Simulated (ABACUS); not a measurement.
# SiC (Moissanite 3C): single point with rSCAN

**What was measured.**

From “Insight into the structural, elastic and electronic properties of a new orthorhombic 6O-SiC polytype”, 2020, pmc:7200658, for a bulk crystal of SiC: band gap 2.4 eV (indirect).

The system is SiC (Moissanite 3C).

```
CELL_PARAMETERS angstrom
0.00000 2.17900 2.17900
2.17900 0.00000 2.17900
2.17900 2.17900 0.00000
ATOMIC_POSITIONS crystal
Si 0.00000 0.00000 0.00000
C 0.75000 0.75000 0.75000
```

* Program: ABACUS 3.10.1
* Task: single point
* Functional: rSCAN
* Potentials or basis: SG15 ONCV 1.2 PBE
* Cutoff: 1293 eV
* Density cutoff: 5170 eV
* Basis: plane waves
* k mesh: 6 × 6 × 6
* Occupations: fermi-dirac, width 0.05 eV
* Spin: no spin polarisation

The pressure is 0.9 GPa and the band gap on the k mesh is 1.73 eV, indirect (least direct gap 5.08 eV).

Levels at points of the mesh, in eV from the valence-band top:
```csv
k point,band 2,band 3,band 4,band 5,band 6,band 7
"(0.00, 0.00, 0.00)",0.00,0.00,0.00,6.60,7.79,7.79
"(0.50, 0.50, 0.50)",-8.87,-1.12,-1.12,5.81,7.75,7.75
"(0.50, 0.50, 0.00)",-8.15,-3.35,-3.35,1.73,4.73,15.12
```

It took 8.8 s on 4 MPI ranks on Intel(R) Xeon(R) Platinum 8488C (Sapphire Rapids) (shared host), peak memory 0.36 GiB a rank.

Measured gap of SiC: 2.4 eV (indirect; quoted in “Insight into the structural, elastic and electronic properties of a new orthorhombic 6O-SiC polytype”, 2020, pmc:7200658). This calculation gives 1.73 eV (-0.67 eV). The value is that of rSCAN on a finite k mesh, which can miss the band edges, without temperature or zero-point motion.

Caveat: the potentials were made for another functional, which shifts forces and pressure.
